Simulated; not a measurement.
Crystal: MnS.

```
CELL_PARAMETERS angstrom
0.00000 2.47346 2.47346
2.47346 0.00000 2.47346
2.47346 2.47346 0.00000
ATOMIC_POSITIONS crystal
Mn 0.00000 0.00000 0.00000
S 0.75000 0.75000 0.75000
```

The cell is a database's computed one.

Base run:

| Property | Result |
| --- | --- |
| Program | unnamed code |
| Functional | r2SCAN |
| Potentials or basis | built-in PAW |
| Cutoff | 500 eV (not typed: the program's choice for these potentials) |
| k mesh | 9 × 9 × 9 |
| Occupations | fermi-dirac, width 0.05 eV |
| Spin | collinear spin, ferromagnetic start |
| Starting moments | [4.0, 0.0] μB |
| Hubbard terms | Mn d U = 5 eV |

Its results: band gap on the k mesh none (metal or under the smearing width); pressure 68.2 GPa; net moment 4.92 μB per cell; site moments Mn +4.01; S +0.10 μB.

Question: The run is repeated on the same cell with these changes: hubbard terms from Mn d U = 5 eV to Mn d U = 3 eV. What comes out?

Answer: Band gap on the k mesh none (metal or under the smearing width); pressure 57.8 GPa; net moment 4.67 μB per cell; site moments Mn +3.83; S +0.09 μB.

Caveats: the magnetic or orbital state may not be the lowest; the pressure on the cell as given is tens of GPa; a cell with one magnetic atom can't hold antiferromagnetic order, which such compounds often take; the PAW data sets come from PBE, with cores solved anew for the run's functional, which leaves a small shift of forces and pressure.

Of two timed runs behind this (r2SCAN+U band structure; inputs of 2 atoms), the shorter took 5.8 s of wall time and the longer 6.3 s, on 2 threads of AMD EPYC 9R45 (Zen 5). Launch command: `dft run input.yaml --threads 2 --pin off --max-ram 5632MiB --backend cpu --events-out ev --progress --plain --runs-dir out`. The hosts were shared with other jobs. The program was a development build.
